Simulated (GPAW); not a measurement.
# AlP (F-43m) in GPAW: single point with HSE06

Aim: the single point of AlP with HSE06.

All numbers are computed with GPAW 26.7.0; they aren't measurements. Logs are shortened: lines on timing, memory, paths and dates and some standing lists are left out, and cuts for length are marked. The log counts tension as positive stress, the text compression.

**Measured values to compare with.**

A printed reference work, data compilation reports, for a bulk crystal of AlP at 4.2 K: band gap 2.505 eV (indirect).

How close the calculation comes is told below.

## 1. The structure

The structure is cubic, space group F-43m (No. 216). Conventional cell: a = 5.451 Å, b = 5.451 Å, c = 5.451 Å, α = 90.00°, β = 90.00°, γ = 90.00°. P (site symmetry -43m) is surrounded by 4 Al at 2.36 Å. Around Al (site symmetry -43m) lie 4 P at 2.36 Å.

## 2. Single point, HSE06

run.py reads:

```python
from ase import Atoms
from ase.dft.bandgap import bandgap
from ase.io import write
from ase.parallel import parprint
from gpaw import GPAW, PW

atoms = Atoms(['P', 'Al'],
              cell=[[0.0, 2.7255, 2.7255],
                    [2.7255, 0.0, 2.7255],
                    [2.7255, 2.7255, 0.0]],
              scaled_positions=[[0.75, 0.75, 0.75],
                                [0.0, 0.0, 0.0]],
              pbc=True)

calc = GPAW(mode=PW(450),
            xc='HSE06',
            kpts={'size': (6, 6, 6), 'gamma': True},
            occupations={'name': 'fermi-dirac', 'width': 0.05},
            nbands=9,
            convergence={'density': 1e-05, 'energy': 1e-05},
            maxiter=60,
            txt='gpaw.txt')
atoms.calc = calc
energy = atoms.get_potential_energy()
forces = atoms.get_forces()
calc.write('gs.gpw')
write('result.traj', atoms)
parprint(f'Energy: {energy:.6f} eV')
parprint('Forces (eV/A):')
parprint(forces.round(4))
parprint('Fermi level:', round(calc.get_fermi_level(), 4), 'eV')
parprint(f'Gap: {bandgap(calc)[0]:.4f} eV, direct: {bandgap(calc, direct=True)[0]:.4f} eV')
```

Potentials or basis: GPAW PAW data sets (gpaw-data 1.2.1), pw.

On the command line:

```
> OMP_NUM_THREADS=1 mpirun -n 8 gpaw python run.py
```

gpaw.txt:

```text
__  _  _
 | _ |_)|_||  |
 |__||  | ||/\| - 26.7.0

Input parameters:
  mode=PW(ecut=450.00000000000006),
  convergence={'density': 1e-05, 'energy': 1e-05},
  kpts=MonkhorstPack(size=(6, 6, 6), gamma=True),
  maxiter=60,
  nbands=9,
  occupations=Occupations(name='fermi-dirac', width=0.05),
  xc=XC(name='HSE06')

Diagonalizing LCAO Hamiltonian
Converting LCAO to pw mode

                    P

       Al

Atoms  # Å, Bohr magnetons
|   | symbol |        x |        y |        z |    initial magnetic moments |
|---|--------|----------|----------|----------|-----------------------------|
| 0 |      P | 4.088250 | 4.088250 | 4.088250 | ( 0.0000,  0.0000,  0.0000) |
| 1 |     Al | 0.000000 | 0.000000 | 0.000000 | ( 0.0000,  0.0000,  0.0000) |

Unit cell  # Å
| periodic |        x |        y |        z |  lengths |    angles |
|----------|----------|----------|----------|----------|-----------|
|      yes | 0.000000 | 2.725500 | 2.725500 | 3.854439 | 60.000000 |
|      yes | 2.725500 | 0.000000 | 2.725500 | 3.854439 | 60.000000 |
|      yes | 2.725500 | 2.725500 | 0.000000 | 3.854439 | 60.000000 |

Number of symmetries: 24
Symmetry operations  # r_c * U_cc + t_c -> r_c
|    | kind |            matrix            |
|----|------|------------------------------|
|  0 |  E   |  1, 0, 0,  0, 1, 0,  0, 0, 1 |
|  1 |  σ   |  1, 0, 0,  0, 0, 1,  0, 1, 0 |
|  2 |  σ   |  1, 0,-1,  0, 1,-1,  0, 0,-1 |
|  3 |  C3  |  1, 0,-1,  0, 0,-1,  0, 1,-1 |
|  4 |  C3  |  1,-1, 0,  0,-1, 1,  0,-1, 0 |
|  5 |  σ   |  1,-1, 0,  0,-1, 0,  0,-1, 1 |
|  6 |  σ   |  0, 1, 0,  1, 0, 0,  0, 0, 1 |
|  7 |  C3  |  0, 1, 0,  0, 0, 1,  1, 0, 0 |
|  8 |  C2  |  0, 1,-1,  1, 0,-1,  0, 0,-1 |
|  9 |  S4  |  0, 1,-1,  0, 0,-1,  1, 0,-1 |
| 10 |  C3  |  0, 0, 1,  1, 0, 0,  0, 1, 0 |
| 11 |  σ   |  0, 0, 1,  0, 1, 0,  1, 0, 0 |
| 12 |  S4  |  0, 0,-1,  1, 0,-1,  0, 1,-1 |
| 13 |  C3  |  0, 0,-1,  0, 1,-1,  1, 0,-1 |
| 14 |  S4  |  0,-1, 1,  1,-1, 0,  0,-1, 0 |
| 15 |  C2  |  0,-1, 1,  0,-1, 0,  1,-1, 0 |
| 16 |  C3  |  0,-1, 0,  1,-1, 0,  0,-1, 1 |
| 17 |  S4  |  0,-1, 0,  0,-1, 1,  1,-1, 0 |
| 18 |  S4  | -1, 1, 0, -1, 0, 1, -1, 0, 0 |
| 19 |  C3  | -1, 1, 0, -1, 0, 0, -1, 0, 1 |
| 20 |  C3  | -1, 0, 1, -1, 1, 0, -1, 0, 0 |
| 21 |  S4  | -1, 0, 1, -1, 0, 0, -1, 1, 0 |
| 22 |  σ   | -1, 0, 0, -1, 1, 0, -1, 0, 1 |
| 23 |  C2  | -1, 0, 0, -1, 0, 1, -1, 1, 0 |

BZ-sampling:
  Number of BZ points: 216
  Number of IBZ points: 16

  Monkhorst-Pack size: [6, 6, 6]
  Monkhorst-Pack shift: [0.08333333333333333, 0.08333333333333333, 0.08333333333333333]

K-points  # in reciprocal-cell coordinates
|     |                                coordinates |     weight |
|-----|--------------------------------------------|------------|
|   0 | (  0.00000000,   0.00000000,   0.00000000) | 0.00462963 |
|   1 | (  0.16666667,   0.16666667,   0.00000000) | 0.02777778 |
|   2 | (  0.16666667,   0.16666667,   0.16666667) | 0.03703704 |
|   3 | (  0.33333333,   0.16666667,   0.16666667) | 0.05555556 |
|   4 | (  0.33333333,   0.33333333,  -0.33333333) | 0.05555556 |
|   5 | (  0.33333333,   0.33333333,   0.00000000) | 0.02777778 |
|   6 | (  0.33333333,   0.33333333,   0.16666667) | 0.11111111 |
|   7 | (  0.33333333,   0.33333333,   0.33333333) | 0.03703704 |
|   8 | (  0.50000000,   0.33333333,  -0.33333333) | 0.11111111 |
|   9 | (  0.50000000,   0.33333333,  -0.16666667) | 0.05555556 |
| ... |                                            |            |
|  15 | (  0.50000000,   0.50000000,   0.50000000) | 0.01851852 |

Plane wave coefficients: 899
Cutoff: 450.00000000000006 eV

Spin-components: 1 (collinear spins)
Bands:           9
Projectors:      10
Spin-degeneracy: 2
Datatype:        complex128

Parallelization:
  kpt:    8
  domain: 1
  band:   1

Density:
  Valence electrons: 8.0
  Components: 1
  Grid points: [20 20 20]
  Charge: 0.0  # |e|

Potential:
  Grid points: [20 20 20]

species:
  P:
    name:    Phosphorus
    Z:       15.0
    valence: 5
    core:    10
    charge:  0.0  # [|e|]
    compensation charges:
      type: gauss
      rc: 0.30  # [Å]
      lmax: 2
    cutoffs:
      filter: 1.69  # [Å]
      core: 1.81  # [Å]
    projectors
    | kind |    occ | energy [eV] | rcut [Å] |
    |------|--------|-------------|----------|
    |   3s |  2.000 |     -13.968 |    0.953 |
    |   3p |  3.000 |      -5.506 |    0.953 |
    |    s |        |      13.244 |    0.953 |
    |    p |        |      21.705 |    0.953 |
    |    d |        |       0.000 |    0.953 |

    Using partial waves for P as LCAO basis

  Al:
    name:    Aluminium
    Z:       13.0
    valence: 3
    core:    10
    charge:  0.0  # [|e|]
    compensation charges:
      type: gauss
      rc: 0.34  # [Å]
      lmax: 2
    cutoffs:
      filter: 1.91  # [Å]
      core: 2.36  # [Å]
    projectors
    | kind |    occ | energy [eV] | rcut [Å] |
    |------|--------|-------------|----------|
    |   3s |  2.000 |      -7.753 |    1.085 |
    |   3p |  1.000 |      -2.712 |    1.085 |
    |    s |        |      19.459 |    1.085 |
    |    p |        |      24.499 |    1.085 |
    |    d |        |       0.000 |    1.085 |

    Using partial waves for Al as LCAO basis

Reference energy: -15906.336924  # eV

eigensolver:
  PPCG
  Converge bands: occupied
  niter=2

density mixing:
  MSR1-Mixer
  Pratt-step length: 0.05
  Maximum mixing coefficient: 0.75
  Old densities: 10
  SVD Regularization: 0.005
  Good broyden scale: 1.0
  Trust region scale: 1.0
  Backstep threshold: 4.0
  History deletion threshold: 6.0
  Fourier metric: weight=20.0, sigma=0.015

occupation numbers:
  Fermi-Dirac:
    width: 0.0500  # eV

poisson solver:
  ecut: 3600.0000000000005  # eV

xc functional:
  name: HYB_GGA_XC_HSE06 with 2 nearest neighbor stencil

convergence criteria:
- Maximum integral of absolute [dens]ity change: 1e-05 electrons / valence electron
- Maximum [total energy] change in last 3 cyles: 1e-05 eV / valence electron
- Maximum integral of absolute [eigenst]ate change: 4e-08 eV^2 / valence electron
maximum number of iterations: 60

IBZ(<points: 16, symmetries: 24>)
Occupied bands: 4
SCF iterations
|iter     | |      energy | eigst |  dens |
|---------|-|-------------|-------|-------|
|iter:   1| | -286.859108 | -0.09 |       |
|iter:   2| |  -21.210134 | -0.90 | -0.63 |
|iter:   3| |  -21.084735 | -1.95 | -0.74 |
|iter:   4| |  -20.955354 | -2.19 | -0.91 |
|iter:   5| |  -20.931917 | -2.34 | -1.25 |
|iter:   6| |  -20.935355 | -3.42 | -2.14 |
|iter:   7| |  -20.935227 | -4.51 | -2.43 |
|iter:   8| |  -20.935255 | -5.91 | -2.75 |
|iter:   9| |  -20.935226c| -5.97 | -2.86 |
|iter:  10| |  -20.935222c| -7.15 | -3.11 |
|iter:  11| |  -20.935209c| -6.03 | -3.17 |
|iter:  12| |  -20.935213c| -6.38 | -3.74 |
|iter:  13| |  -20.935211c| -7.16 | -4.55 |
|iter:  14| |  -20.935211c| -7.54c| -4.58 |
|iter:  15| |  -20.935211c| -7.64c| -4.65 |
|iter:  16| |  -20.935211c| -8.60c| -5.10c|

Converged in 16 steps
Energy contributions relative to reference atoms: (reference = -15906.336924)

Energy contributions:
  Kinetic:          12.276704
  Coulomb:         -10.381058
  Zero:             -0.048339
  External:          0.000000
  Xc:              252.781928
  Entropy:          -0.000000
  Spinorbit:         0.000000
  Hybrid_Xc_Cc:      -260.007977
  Hybrid_Xc_Vc:        -3.655669
  Hybrid_Xc_Vv:       -11.900799
  ----------------------------
  Free energy:     -20.935211
  Extrapolated:    -20.935211

dipole moment: (-6.418727, -6.418727, -6.418727)  # |e|*Ang

Fermi level: 4.811
Eigenvalues  # (at kpt = [0.000, 0.000, 0.000])
| band index |      eig [eV] | occ [0-2] |
|------------|---------------|-----------|
|          0 |        -8.955 |     2.000 |
|          1 |         3.833 |     2.000 |
|          2 |         3.833 |     2.000 |
|          3 |         3.833 |     2.000 |
|          4 |         8.104 |     0.000 |
|          5 |         9.359 |     0.000 |
|          6 |         9.359 |     0.000 |
|          7 |         9.359 |     0.000 |
|          8 |        13.832 |     0.000 |

Gap: 2.299 eV
Transition (v -> c):
  (s=0, k=0, n=3, [0.00, 0.00, 0.00]) -> (s=0, k=12, n=4, [0.50, 0.50, 0.00])
Direct/indirect transitions are different
Direct gap: 4.271 eV
Transition at: (s=0, k=0, n=3, [0.00, 0.00, 0.00])

Forces  # eV/Ang
|        x |        y |        z |
|----------|----------|----------|
| -0.00000 |  0.00000 | -0.00000 |  # P    0
|  0.00000 | -0.00000 | -0.00000 |  # Al   1

# Writing to gs.gpw (mode='')
```

Run time: 7.2 min. Hardware: 8 MPI ranks of Intel Xeon Platinum 8259CL at 2.50GHz (Skylake/Cascade Lake), shared host; peak memory 0.19 GiB.

What came out:

```yaml
Free_energy: -20.9352 eV
Band_gap_on_the_k_mesh: 2.30 eV, indirect (least direct gap 4.27 eV)
```

Caveat: the PAW data sets were made with another functional, which shifts forces and pressure a little.

## 3. Against experiment

Step 2. A measured gap of AlP is 2.505 eV (indirect; 4.2 K; a printed reference work, data compilation); the calculated 2.30 eV misses it by -0.21 eV. The value is that of HSE06 on a finite k mesh, which can miss the band edges, without temperature or zero-point motion.
